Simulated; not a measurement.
# Energy ranking of Ba₂ZrS₄ structures

Theory: DFT PBE, scalar-relativistic, plane waves, PAW. Settings: cutoff 420 eV, Γ-centred meshes no coarser than 0.19 Å⁻¹ for metals and 0.3 Å⁻¹ for insulators (2π included), Gaussian smearing.

These are static lattice energies at zero pressure. The comparison covers the computed candidates alone. The k mesh leaves about 4 meV/atom of noise in metals. No run is spin-polarised.

| # | started from | space group | atoms | V (Å³/atom) | ΔE (meV/atom) | gap on mesh (eV) |
| --- | --- | --- | --- | --- | --- | --- |
| 1 | database cell | I4/mmm (No. 139) | 7 | 28.1 | 0 | 0.61 |
| 2 | sites of a reported K2PdBr4 cell | P4/mmm (No. 123) | 7 | 31.2 | 359 | 0.00 |

The lowest structure: Space group I4/mmm (No. 139), tetragonal, a = 4.993 Å, c = 15.809 Å. Ba has 1 S at 3.08 Å, 4 S at 3.35 Å and 4 S at 3.55 Å (next Zr at 4.18 Å); Zr has 6 S at 2.50–2.59 Å; around S on Wyckoff site c (2 atoms of the primitive cell) lie 2 Zr at 2.50 Å; S on Wyckoff site e (2 atoms of the primitive cell) is coordinated by 1 Zr at 2.59 Å (next Ba at 3.08 Å). Its energy against the elements is -1.942 eV/atom. Formation energies are uncorrected and refer to the lowest elemental structures computed at the same level.

Space group I4/mmm (No. 139). a = 4.993 Å, b = 4.993 Å, c = 15.809 Å, α = 90.00°, β = 90.00°, γ = 90.00°
```
atom  site  symmetry       x       y       z
  Ba    4e       4mm  0.5000  0.5000  0.1417
  Zr    2a     4/mmm  0.0000  0.0000  0.0000
   S    4c      mmm.  0.0000  0.5000  0.0000
   S    4e       4mm  0.5000  0.5000  0.3365
```

The second: Space group P4/mmm (No. 123), tetragonal, a = 7.335 Å, c = 4.057 Å. Around Ba lie 8 S at 3.29 Å, 2 Ba at 4.06 Å and 4 Zr at 4.19 Å; Zr has 4 S at 2.48 Å; around S lie 1 Zr at 2.48 Å.

Timing: 9 of the runs behind this took 3.5 s to 4.1 min of wall time each (median 65 s), on 1 to 10 threads of various Arm Neoverse and Intel Xeon processors (where recorded). Launch command of the longest: `dft run input.yaml --threads 1 --pin off --max-ram 2560MiB --backend cpu --events-out ev --progress --plain --runs-dir out`. Some hosts were shared with other jobs. The program was a development build.
